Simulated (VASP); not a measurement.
Set up this calculation in VASP 6.6.1, as the native input.

```
Task                   : relaxation of cell and atoms
Functional             : BLYP
Dispersion             : D3
Potentials or basis    : VASP PAW PBE potentials, release 64 (Ti_sv, S)
Cutoff                 : 600 eV
k mesh                 : 5 × 6 × 3
Occupations            : fermi-dirac, width 0.05 eV
Spin                   : no spin polarisation
Further INCAR settings : ALGO = Normal; EDIFF = 1e-06; IBRION = 2; EDIFFG = -0.01; NSW = 40; ISIF = 3
```

The structure of TiS3 lies in POSCAR:

```
TiS3
1.0
    4.9476000000      0.0000000000      0.0000000000
    0.0000000000      3.3787000000      0.0000000000
   -1.1595383790      0.0000000000      8.6707107643
Ti S
2 6
Direct
    0.7128000000      0.7500000000      0.8490000000
    0.2872000000      0.2500000000      0.1510000000
    0.1117000000      0.7500000000      0.3270000000
    0.8883000000      0.2500000000      0.6730000000
    0.2399000000      0.7500000000      0.9486000000
    0.7601000000      0.2500000000      0.0514000000
    0.5386000000      0.7500000000      0.3236000000
    0.4614000000      0.2500000000      0.6764000000
```

The input as run:

INCAR

```
SYSTEM = TiS3
  PREC = Accurate
  ENCUT = 600
  EDIFF = 1E-6
  ISMEAR = -1
  SIGMA = 0.05
  LREAL = .FALSE.
  LASPH = .TRUE.
  NELM = 60
  ALGO = Normal
  ISIF = 3
  LWAVE = .FALSE.
  LCHARG = .FALSE.
  GGA = B5
  ALDAX = 1.0
  AGGAX = 1.0
  AGGAC = 1.0
  ALDAC = 0.0
  IVDW = 11
  VDW_S6 = 1.0
  VDW_S8 = 1.682
  VDW_SR = 1.094
  VDW_SR8 = 1.0
  IBRION = 2
  NSW = 40
  EDIFFG = -0.01
```

KPOINTS

```
Automatic mesh
0
G
  5 6 3
  0 0 0
```

Potentials or basis: VASP PAW PBE potentials, release 64 (Ti_sv, S).

Run with:

```console
$ cat potpaw_PBE.64/Ti_sv/POTCAR potpaw_PBE.64/S/POTCAR > POTCAR
$ mpirun -np 1 vasp_std > vasp.out
```

It gave:

- Relaxed volume: 19.39 Å³/atom
- Relaxed cell: a = 5.013 Å, b = 3.471 Å, c = 8.983 Å, α = 90.00°, β = 97.02°, γ = 90.00°
- Space group after relaxing (to 0.05 Å): P2_1/m (No. 11)
- Energy gained by relaxing: 30.4 meV/atom
- Ionic steps: 19
- Pressure after relaxing: 0.0 GPa
- Largest force after relaxing: 0.006 eV/Å
- Band gap on the k mesh: 0.41 eV, indirect (least direct gap 0.42 eV)
- Dispersion energy per atom: -0.397 eV

Caveat: the PAW data sets were made with another functional, which shifts forces and pressure a little; an odd mesh through Γ misses points on the zone boundary, where band edges often lie.

It took 38 min on 1 thread of Intel(R) Xeon(R) Platinum 8259CL CPU @ 2.50GHz (Skylake/Cascade Lake) (shared host), peak memory 0.38 GiB.
